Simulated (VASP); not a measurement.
Wanted: the native input for a VASP 6.6.1 run.

```yaml
Task: single point
Functional: PBE
Potentials_or_basis: VASP PAW PBE potentials, release 64 (Au, Cu)
Cutoff: 520 eV
k_mesh: 7 × 7 × 7
Occupations: fermi-dirac, width 0.05 eV
Spin: no spin polarisation
Further_INCAR_settings: ALGO = Normal; EDIFF = 1e-07; NBANDS = 30
```

The structure of CuAu3 lies in POSCAR:

```
CuAu3
1.0
    3.9800000000      0.0000000000      0.0000000000
    0.0000000000      3.9800000000      0.0000000000
    0.0000000000      0.0000000000      3.9800000000
Au Cu
3 1
Direct
    0.5220100000      0.4998260000     -0.0032870000
    0.4913490000     -0.0066040000      0.4921100000
    0.0048820000      0.4965450000      0.4838950000
    0.0010370000      0.0045990000      0.0083420000
```

The cell isn't the ideal one: atoms moved at random, drawn with an rms of 0.05 Å.

These files were run (other wordings do the same):

INCAR

```
SYSTEM = CuAu3
PREC = Accurate
ENCUT = 520
EDIFF = 1E-7
ISMEAR = -1
SIGMA = 0.05
LREAL = .FALSE.
LASPH = .TRUE.
NELM = 60
ALGO = Normal
ISIF = 2
LWAVE = .FALSE.
LCHARG = .TRUE.
GGA = PE
LELF = .TRUE.
LVHAR = .TRUE.
NBANDS = 30
```

KPOINTS

```
regular mesh
0
G
  7 7 7
  0 0 0
```

Potentials or basis: VASP PAW PBE potentials, release 64 (Au, Cu).

The run is started by

```console
$ cat potpaw_PBE.64/Au/POTCAR potpaw_PBE.64/Cu/POTCAR > POTCAR
$ mpirun -np 1 vasp_std > vasp.out
```

Results of the run:

| Quantity | Value |
| --- | --- |
| Pressure | 8.2 GPa |
| Largest force | 0.677 eV/Å |
| Band gap on the k mesh | none (metal or under the smearing width) |

Wall time 4.8 min on 1 thread of Intel(R) Xeon(R) Platinum 8488C (Sapphire Rapids), with other jobs on the host, peak memory 0.38 GiB.
